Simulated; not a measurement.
## TlF: how the energy converges with the cutoff

TlF, P1, a = 4.097 Å, b = 4.012 Å, c = 3.725 Å, α, β, γ = 64.3°, 60.8°, 56.2°. The program: PBE, PAW, cutoff varied, Γ-centred 8×8×8 mesh on 2 atoms, Gaussian smearing 0.02 eV; no spin polarisation. Single points at one geometry with displaced atoms, the cutoff alone changed; ΔE is the energy at zero smearing over the run at 600 eV. The runs up to 350 eV lie under the cutoff recommended for these PAW datasets.

| cutoff (eV) | ΔE (meV/atom) |
| --- | --- |
| 200 | 7679.06 |
| 250 | 1768.72 |
| 300 | 349.77 |
| 350 | 59.84 |
| 420 | ? |

Assume ΔE falls exponentially with the cutoff, fit y = ln ΔE against x, the cutoff in eV, to the other rows, and predict the missing value.

y = 8.946, 7.478, 5.857, 4.092. Means x = 275.0, y = 6.5932; Σ(Δx)² = 12500, ΣΔxΔy = -404.6; the slope is their ratio. y = 15.49 − 0.03237 x, a factor of ten per 71 eV. At 420 eV this gives ΔE = 6.65 meV/atom. The run gave 3.30, a ratio of 2.02. Between neighbouring rows the decay runs from a factor of ten per 56 eV to one per 78 eV, so one exponential is only a rough guide.

Timing: 6 of the runs behind this (PBE single point; inputs of 2 atoms) needed 1.3 to 4.5 s of wall time each (median 1.9 s), on 2 threads (processor not recorded). The program was a development build.
